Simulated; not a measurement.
Rigid cleavage in SnAu5

Computed with DFT PBEsol, scalar-relativistic, plane waves, PAW. Settings: plane waves to 420 eV, k-mesh 11×11×5 (Γ-centred), Gaussian smearing 0.15 eV. Spin–orbit coupling is left out, which can shift energies with elements as heavy as these. No spin polarisation. Energies are free energies at this smearing, counted from the undisturbed cell; pressure is positive in compression.

Reference structure (relaxed at this level; it needn't be the usual structure):

```xyz
12
Lattice="-2.5446 -4.4073 0.0000 2.5446 -4.4073 0.0000 0.0000 2.9382 9.5645" Properties=species:S:1:pos:R:3 pbc="T T T"
Sn    0.0000   -3.3134    3.5609
Sn    0.0000    2.5630    8.3431
Au    0.0000   -0.3752    8.3950
Au    0.0000   -6.2516    3.6127
Au    0.0000   -0.3752    3.5090
Au    0.0000   -3.3134    8.2912
Au    0.8324   -1.8171    5.9520
Au   -1.7121   -3.2862    1.1697
Au   -1.7121   -3.3407    5.9520
Au    0.8324   -4.8098    1.1697
Au    0.8797   -4.7825    5.9520
Au    0.8797   -1.8443    1.1697
```

The cut lies on the cell's a–b face, a (0 0 1) plane (indices in the standard cell, whose axes needn't be the Cartesian ones shown) of area 22.43 Å², between layers 2.34 Å apart. Vector c is lengthened by d along the normal with the atoms' Cartesian places fixed: one unrelaxed cut a cell. The cell is metallic on the mesh throughout.

```tsv
d (Å)	energy (J/m²)
0.00	0.00
0.50	0.49
1.00	1.10
3.00	1.72
```

Task: Predict the traction dE/dd (GPa) at each point.

Result:
```tsv
d (Å)	traction dE/dd (GPa)
0.00	0.0
0.50	13.8
1.00	9.5
3.00	0.3
```

Cost: 4 runs of about 24 core-minutes in all, on Intel Xeon 6975P-C (Granite Rapids) (shared hosts).